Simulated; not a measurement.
Write the native input for the program that does the following.

| Property | Result |
| --- | --- |
| Task | relaxation of cell and atoms |
| Functional | BLYP |
| Potentials or basis | built-in PAW |
| Cutoff | 420 eV (not typed: the program's choice for these potentials) |
| k mesh | 6 × 6 × 6 |
| Occupations | fermi-dirac, width 0.05 eV |
| Spin | no spin polarisation |

Crystal: SiO2.

```xyz
12
Lattice="-5.1085 3.9790 2.4783 5.1085 -3.9790 2.4783 5.1085 3.9790 -2.4783" Properties=species:S:1:pos:R:3 pbc="T T T"
Si    4.0681   -2.8378    2.4783
Si    1.0404    6.8167    0.0000
Si    6.1489    1.1412    0.0000
Si   -1.0404    2.8378    2.4783
O     0.0000    0.0000    4.4891
O     0.0000    3.9790    2.0108
O     7.6628    0.6006   -0.2060
O    -2.5543    3.3784    2.2722
O     4.2980   -1.5167    1.5624
O     5.9190    1.5167    1.5624
O     5.9190    2.4623   -0.9158
O    -0.8105    1.5167    1.5624
```

The input as run:

input.yaml

```yaml
crystal:
  lattice:
    - [-5.1085, 3.97895, 2.47825]
    - [5.1085, -3.97895, 2.47825]
    - [5.1085, 3.97895, -2.47825]
  atoms:
    - { symbol: Si, position: [0.1434, 0.89817, 0.04157] }
    - { symbol: Si, position: [0.8566, 0.10183, 0.95843] }
    - { symbol: Si, position: [0.1434, 0.60183, 0.74523] }
    - { symbol: Si, position: [0.8566, 0.39817, 0.25477] }
    - { symbol: O, position: [0.90569, 0.90569, 0.0] }
    - { symbol: O, position: [0.90569, 0.40569, 0.5] }
    - { symbol: O, position: [0.0339, 0.70843, 0.82547] }
    - { symbol: O, position: [0.88296, 0.20843, 0.17453] }
    - { symbol: O, position: [0.12464, 0.7359, 0.23008] }
    - { symbol: O, position: [0.50582, 0.89456, 0.76992] }
    - { symbol: O, position: [0.12464, 0.39456, 0.88874] }
    - { symbol: O, position: [0.50582, 0.2359, 0.11126] }
hamiltonian:
  xc: blyp
  pseudopotentials: { kind: paw }
kpoints:
  mp_grid: { grid: [6, 6, 6] }
scf:
  occupations: { method: fermi_dirac, width: 0.05 }
output:
  forces: true
  stress: true
  eigenvalues: true
relax:
  f_tol: 0.01
  max_steps: 40
  cell: { stress_tol: 0.05 }
```

Potentials or basis: built-in PAW.

The run is started by

```sh
$ dft run input.yaml --threads 4 --pin off --max-ram 11264MiB --backend cpu --events-out ev --progress --plain --runs-dir out
```

It gave:

```
Relaxed volume                         : 18.89 Å³/atom
Relaxed cell                           : a = 7.106 Å, b = 7.106 Å, c = 7.106 Å, α = 91.72°, β = 103.95°, γ = 136.80°
Space group after relaxing (to 0.05 Å) : Ima2 (No. 46)
Energy gained by relaxing              : 25.7 meV/atom
Ionic steps                            : 16
Pressure after relaxing                : 0.0 GPa
Band gap on the k mesh                 : 5.62 eV, indirect (least direct gap 5.74 eV)
```

Caveat: the plane-wave basis is chosen anew once the cell has moved, so the energies of steps on either side of that aren't comparable; the pressure holds a Pulay correction of +0.5 GPa for the finite cutoff; the volume moved by +13 % from the deposited cell, more than functionals usually miss; the PAW data sets come from PBE, with cores solved anew for the run's functional, which leaves a small shift of forces and pressure.

It took 2.9 min on 4 threads of Arm Neoverse V2, with other jobs on the host, peak memory 0.77 GiB.
